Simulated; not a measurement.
# Band structure of BePd

```xyz
2
Lattice="2.8130 0.0000 0.0000 0.0000 2.8130 0.0000 0.0000 0.0000 2.8130" Properties=species:S:1:pos:R:3 pbc="T T T"
Be    0.0000    0.0000    0.0000
Pd    1.4065    1.4065    1.4065
```

Atoms are numbered in the order listed.

The conventional cell has a = 2.813 Å, b = 2.813 Å, c = 2.813 Å, α = 90.00°, β = 90.00°, γ = 90.00°. Be (atom 1) is surrounded by 8 Pd at 2.44 Å. Pd (atom 2) is surrounded by 8 Be at 2.44 Å.

The cell is COD entry 9008808, as deposited and not checked against the literature; nothing was relaxed.

Spin polarisation is left out, and whether a magnetic state lies lower isn't shown here.

Theory: DFT, r2SCAN, all-electron LAPW, scalar-relativistic.

Sampling and basis: a Γ-centred 12×12×12 k mesh, Fermi–Dirac smearing of 0.08 eV, basis error target 1 meV/atom, no spin polarisation.

Points in fractions of the reciprocal vectors of this cell: Γ (0, 0, 0), X (0, 0.5, 0), M (0.5, 0.5, 0), R (0.5, 0.5, 0.5). The path joins them by straight lines in the order Γ–X–M–Γ–R–X–R–M; legs that retrace an earlier one aren't tabulated. Energies are in eV from the Fermi level.

List the levels at Γ between -14 and 5.5 eV.

-10.24, -5.84 (×2), -2.50 (×3).

List the levels at X between -14 and 5.5 eV.

-7.34, -5.32, -5.04, -4.09 (×2), -2.35, -0.03.

List the levels at R between -14 and 5.5 eV.

-6.75 (×3), -1.32 (×2), 5.11.

What is the band gap?

none: bands cross the Fermi level, a metal.

Cost: the run behind this (2 atoms in its input) took 15 s (wall time) on one thread of Arm Neoverse V1, with a peak memory of 0.39 GiB. The command was `dft run input.yaml --threads 1 --pin off --max-ram 2048MiB --backend cpu --events-out ev --progress --plain --runs-dir out`. The host was shared with other jobs. The program was a development build.
